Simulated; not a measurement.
# Epitaxial strain in TaN: moduli and critical thickness

These are results of DFT PBE, scalar-relativistic, plane waves, PAW, not measurements. Settings: 420 eV cutoff, 18×18×8 k-mesh, Gaussian smearing of 0.10 eV, no spin polarisation.

Starting point, cell and atoms relaxed:

```xyz
4
Lattice="2.9171 0.0000 0.0000 -1.4586 2.5263 0.0000 0.0000 0.0000 5.9150" Properties=species:S:1:pos:R:3 pbc="T T T"
Ta    0.0000    0.0000    0.0000
Ta    0.0000    0.0000    2.9575
N     0.0000    1.6842    1.4787
N     1.4586    0.8421    4.4362
```

The a-b plane is strained alike in both directions, as on a substrate, while c and the atoms relax within the symmetry that the strain leaves. Stress is positive in compression; energies are free energies at the smearing used, per atom. In a metal the modulus and the response of c depend on the k mesh and the smearing, and in simple metals such as Al they can be off by tens of per cent.

Spin–orbit coupling is left out, which can shift energies with elements as heavy as these.

| strain (%) | c (Å) | σ in plane (GPa) | ΔE (meV/atom) |
| --- | --- | --- | --- |
| -6.0 | 6.0462 | 59.02 | 215.29 |
| -4.0 | 6.0000 | 36.08 | 91.10 |
| -2.0 | 5.9561 | 16.54 | 21.63 |
| +0.0 | 5.9150 | 0.00 | 0.00 |
| +2.0 | 5.8729 | -13.55 | 19.23 |
| +4.0 | 5.8244 | -24.15 | 72.25 |
| +6.0 | 5.7564 | -31.34 | 150.62 |

Q: Get the biaxial modulus twice, from the stresses and from the energies of the innermost pair.

A: From stress: M = −Δσ/Δε = (16.54 − (-13.55)) / 0.040 = 752 GPa. Two in-plane directions each store σε/2, so the energy density is Mε²: M = (mean ΔE)/(V ε²) = 20.43 meV / (10.898 Å³ × 0.020²) × 0.16022 GPa Å³/meV = 751 GPa. The two agree.

Q: How well does Mε², with M from the stresses, predict the outermost points?

A: 184.2 meV predicted against 215.3 computed at -6.0 %; 184.2 meV predicted against 150.6 computed at +6.0 %. Compression costs more than stretching, the usual sign of bonds that stiffen as they shorten.

Q: How does c respond, and up to what thickness can a film with 1 % or 2 % misfit stay coherent on a thick substrate?

A: c answers with ε_c = −0.35 ε. In an isotropic solid that ratio is 2ν/(1 − ν), so ν = r/(2 + r) = 0.15. A film of thickness h stores Mε²h per area, 75.2 mJ/m² per nm at 1 %. The Matthews–Blakeslee balance for pure edge misfit dislocations, h = b/(8πf(1 + ν)) × (ln(h/b) + 1), with b taken as the in-plane vector a = 2.92 Å, solved by iteration, gives 3.5 nm at f = 1 % and 1.2 nm at 2 %. This is an isotropic estimate in which the moduli cancel; the real Burgers vector, glide system, anisotropy and slow kinetics can shift it by a factor of a few, mostly upward.

This form isn't the usual stable structure of the compound.

Wall-clock times with 4 atoms in the input, where recorded: PBE single point, 7.3 s; PBE cell relaxation (6 runs), 55 to 71 s each. They ran on one thread (processor not recorded). This isn't a like-for-like benchmark. The program was a development build.
